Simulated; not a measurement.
# YTl

```yaml
crystal:
  lattice:
    - [3.77760, 0.00000, 0.00000]
    - [0.00000, 3.77760, 0.00000]
    - [0.00000, 0.00000, 3.77760]
  atoms:
    - { symbol: Y, position: [0.50000, 0.50000, 0.50000] }
    - { symbol: Tl, position: [0.00000, 0.00000, 0.00000] }
```

Atoms are numbered in the order listed.

Structure from Materials Project entry mp-11575 (possibly hypothetical), not relaxed further.

No spin–orbit coupling, which matters for the heavy atoms here.

Levels of theory: DFT, r2SCAN, all-electron LAPW, scalar-relativistic; DFT, r2SCAN, PAW with the program's default frozen-core files, scalar-relativistic.

For LAPW: a Γ-centred 11×11×11 k mesh, Fermi–Dirac smearing of 0.08 eV, basis error target 0.5 meV/atom, no spin polarisation. PAW takes a cutoff of 500 eV at this cell (files made with PBE, cores remade for this functional). The runs share mesh, smearing and spin set-up. Values come from LAPW unless marked.

- Pressure at this cell: 1.1 kbar
- Band gap: none: bands cross the Fermi level, a metal
- Density of states at the Fermi level (0.2 eV bin): 1.09 states/eV per cell
- Löwdin charges (with 0.02 e of the cell spilling out of the atomic basis, so their sizes and signs hang on that basis): Y1 0.65, Tl2 -0.62 e
- Bader charges (from the PAW run): Y1 +1.46, Tl2 -1.46 e
- Volume per atom: 26.95 Å³

Of two timed runs behind this (inputs of 2 atoms), the shorter took 32 s of wall time and the longer 71 s, on one thread (processor not recorded). The program was a development build.
